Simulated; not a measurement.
CrO₃

The cell (8 atoms) is CrO₃ in the coordinates of a database entry, unrelaxed (space group Ama2). Forces or pressure are large there, so the entry is far from the computed equilibrium and may be faulty or of a sample under other conditions, or the chosen U doesn't suit it. Source: COD entry 1535017, which need not be the ambient phase.

```
CELL_PARAMETERS angstrom
5.74300 0.00000 0.00000
0.00000 4.27850 2.39450
0.00000 -4.27850 2.39450
ATOMIC_POSITIONS crystal
O 0.25000 0.54200 0.85800
O 0.75000 0.85800 0.54200
Cr 0.25000 0.90000 0.10000
Cr 0.75000 0.10000 0.90000
O 0.00000 0.11700 0.11700
O 0.50000 0.11700 0.11700
O 0.25000 0.79200 0.34200
O 0.75000 0.34200 0.79200
```

Site labels below count the atoms in this order, from 1.

The calculation used DFT, PBE+U, PAW, plane waves, scalar-relativistic.

- Hubbard term (Dudarev form): U − J = 5.3 eV on Cr d, on Löwdin-orthonormalised all-electron atomic orbitals
- Plane-wave cutoff: 420 eV
- k-point mesh: 4×5×5 (Γ-centred)
- Occupations: Fermi–Dirac smearing, 0.03 eV
- Valence electrons: 64

“Lowest” means lowest among the runs made in this cell.

**Question.** The cell was converged 5 times from various starts and settings. Describe the lowest state found.

**Answer.** Non-magnetic, a gap of 1.64 eV on the k-mesh.

Cost: the run behind this (8 atoms in its input) took 29 s on 2 threads of Arm Neoverse V2, with a peak memory of 0.53 GiB. The command was `dft run input.yaml --threads 2 --pin off --max-ram 5120MiB --backend cpu --events-out ev --progress --plain --runs-dir out`. The host was shared with other jobs. The program was a development build.
